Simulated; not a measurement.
# Ba₂LaNbO₆: reading a single point

```yaml
crystal:
  lattice:
    - [5.31721, 3.07489, 0.00000]
    - [5.31721, -3.07489, 0.00000]
    - [3.54486, 0.00000, -4.99065]
  atoms:
    - { symbol: Ba, position: [0.25240, 0.25240, 0.24980] }
    - { symbol: Ba, position: [0.74760, 0.74760, 0.75020] }
    - { symbol: La, position: [0.00000, 0.00000, 0.00000] }
    - { symbol: Nb, position: [0.50000, 0.50000, 0.50000] }
    - { symbol: O, position: [0.28100, 0.28100, 0.79400] }
    - { symbol: O, position: [0.71900, 0.71900, 0.20600] }
    - { symbol: O, position: [0.27400, 0.75800, 0.70030] }
    - { symbol: O, position: [0.24200, 0.72600, 0.29970] }
    - { symbol: O, position: [0.72600, 0.24200, 0.29970] }
    - { symbol: O, position: [0.75800, 0.27400, 0.70030] }
```

The numbers come from plane-wave PAW DFT: r2SCAN, no spin polarisation, 500 eV, 5×5×5 Γ-centred k points, fermi-dirac occupations (width 0.1 eV). Nothing was relaxed.

**Question.** Is it stable against the elements?

**Answer.** -3.23 eV an atom against the elements' usual phases (free molecules for gases, crystals otherwise, with no correction for O₂ or N₂), so it is bound against them; other compounds may still compete. Relaxing would lower it.

**Question.** Metal or insulator? Give the gap.

**Answer.** The gap is 3.51 eV, indirect (the least direct gap found is 3.55 eV).

**Question.** Which element gives electrons and which takes them?

**Answer.** Bader charges in e: Ba +1.58, La +2.08, Nb +2.88, O -1.35. In the mean Nb gives up most and O takes most.

**Question.** Which orbitals make up the band edges?

**Answer.** Within 0.7 eV of the edges, the states project mainly on O p (92 %) below the gap and on Nb d (56 %), La d (16 %) and O p (13 %) above it.

**Question.** Which atom feels the largest force, and which way?

**Answer.** The largest is on O5 (and as large on other atoms): 1.70 eV/Å, components (-1.68, 0.00, -0.25). It makes 140° with the line to a nearest neighbour, Nb4 at 1.95 Å, pointing away from it.

**Question.** Describe some of the short contacts.

**Answer.** Nb–O at 1.95 Å: least valence density 0.95 e/Å³ and ELF 0.27 there. La–O at 2.36 Å: least valence density 0.46 e/Å³ and ELF 0.19 there. Ba–O at 2.63 Å: least valence density 0.26 e/Å³ and ELF 0.12 there, a closed-shell (ionic or weak) contact. These are pseudo-fields; inside the PAW spheres they differ from the all-electron ones.

**Question.** Is the cell too large or too small?

**Answer.** The pressure is 1.1 GPa (compression positive), so with the atoms held at these fractions the cell would first expand; the forces are large, so a full relaxation may end otherwise. The principal stresses -0.9, 0.5, 3.6 GPa differ, so its shape would change too.

Origin: a database entry at a rescaled volume. Caveats: atoms or cell far from equilibrium; f levels without a U or exact exchange are poorly placed.

The run behind this (10 atoms in its input) needed 1.9 min of wall time on one thread (processor not recorded). The program was a development build.
